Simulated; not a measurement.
SiOs:

```
Os Si
1.0
     2.93779    0.00000    0.00000
     0.00000    2.93779    0.00000
     0.00000    0.00000    2.93779
Os Si
1 1
Cartesian
  0.0000 0.0000 0.0000
  1.4689 1.4689 1.4689
```

The cell comes from a database or a generator and needn't be the stable form of this composition.

Base run:

- Program: an electronic-structure code
- Functional: PBEsol
- Potentials or basis: built-in PAW
- Cutoff: 420 eV
- Density cutoff: 1680 eV
- k mesh: 9 × 9 × 9
- Occupations: gaussian, width 0.1 eV
- Spin: no spin polarisation

Its results: band gap on the k mesh none (metal or under the smearing width); pressure -1.0 GPa.

Q: The run is repeated on the same cell with these changes: functional from PBEsol to LDA; occupations from gaussian, width 0.1 eV to fermi-dirac, width 0.05 eV. What comes out?

A: Band gap on the k mesh none (metal or under the smearing width); pressure -5.7 GPa.

Caveats: the PAW data sets come from PBE, with cores solved anew for the run's functional, which leaves a small shift of forces and pressure.

Not every run made on this cell is shown here.

Wall time of the runs with 2 atoms in the input: LDA single point, 0.89 s; PBEsol single point, 0.95 s. They ran on one thread of Intel Xeon at 2.3 GHz. This isn't a like-for-like benchmark. The hosts were shared with other jobs. The program was a development build.
